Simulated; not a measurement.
# Energy landscape near a AgPt3 structure

All numbers below come from DFT PBE, scalar-relativistic, plane waves, PAW.

Settings: cutoff 420 eV, Γ-centred mesh 12×12×12 on the computed 4-atom cell, Gaussian smearing of 0.10 eV; no spin polarisation.

Reference cell:

```
CELL_PARAMETERS angstrom
3.90000 0.00000 0.00000
0.00000 3.90000 0.00000
0.00000 0.00000 3.90000
ATOMIC_POSITIONS crystal
Ag 0.00000 0.00000 0.00000
Pt 0.00000 0.50000 0.50000
Pt 0.50000 0.00000 0.50000
Pt 0.50000 0.50000 0.00000
```

Each variant moves atoms of this cell by the vectors given, if any (Å), and then applies a symmetric strain (tensor components, Cartesian axes). The reference cell isn't relaxed at this level. Energies are per atom at zero smearing, counted from the lowest variant. Pressure is positive in compression.

1. strain (xx yy zz yz xz xy, %) -2.07 -2.07 -2.07 0.00 0.00 0.00
2. strain (xx yy zz yz xz xy, %) -3.29 -3.29 -3.29 0.00 0.00 0.00
3. strain (xx yy zz yz xz xy, %) 1.22 1.22 1.22 0.00 0.00 0.00

```
result  ΔE (meV/atom) P (GPa)
     A          367.1    57.59
     B            0.0     8.75
     C          209.8    40.81
```

**Question.** Which variant gave which result?

**Answer.** A is 2, B is 3, C is 1. The pressure falls as the cell grows: from the smallest volume to the largest the variants are 2, 1, 3.

Spin–orbit coupling is left out, which can shift energies with elements as heavy as these.

Time and hardware: 3 timed runs behind this (PBE single point; inputs of 4 atoms) took 6.6 to 8.8 s of wall time each, on one thread (processor not recorded). The program was a development build.
